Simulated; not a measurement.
**CsB3H8: Coordination and B-10 quadrupole coupling**

Cell: a computed structure from the Materials Project (it need not be an observed phase).

Space group Ama2 (No. 40); a = 9.4976, b = 8.8734, c = 7.6175 Å.

```
site  Wyckoff  site symmetry       x       y       z
  Cs       4b            m..  0.7500  0.6746  0.5014
  B3       8c              1  0.8446  0.2761  0.4964
  B7       4b            m..  0.7500  0.1052  0.4999
  H9       8c              1  0.6124  0.3359  0.6297
 H13       8c              1  0.6125  0.3300  0.3599
 H17       4b            m..  0.7500  0.0298  0.3678
 H19       4b            m..  0.7500  0.0318  0.6347
 H21       8c              1  0.5994  0.1466  0.4996
```

One atom of each set is listed; the run and its k-mesh use a cell of 24 atoms with edges of 9.50, 5.85, 5.85 Å.

The numbers come from a DFT calculation (r2SCAN, plane waves and PAW, scalar-relativistic, 500 eV cutoff, Γ-centred 4×5×5 k-points, Fermi–Dirac smearing 0.05 eV).

Q(B-10) = 84.59 mb.

(1) Order the B environments from the weakest to the strongest quadrupole coupling.
A. B7: 4 H at 1.21–1.48 Å, 2 B at 1.76 Å
B. B3: 3 H at 1.21–1.27 Å, 2 B at 1.76–1.80 Å

Results:

(1) B (1.90 MHz, η = 0.73), A (4.47 MHz, η = 0.48).

Like point charges on the first shell alone (each adding as 1/d³) would put B3 above B7: the covalent part of each bond and the atoms beyond the first shell count as well.

The largest force is 0.4 eV/Å, so the atoms aren't at the calculated equilibrium and relaxing them would move these values.

Run time: the run behind this (24 atoms in its input) needed 1.9 min of wall time on one thread of Arm Neoverse V2. Launch command: `dft run input.yaml --threads 1 --pin off --max-ram 2560MiB --backend cpu --events-out ev --progress --plain --runs-dir out`. The host was shared, so the time is rough. The program was a development build.
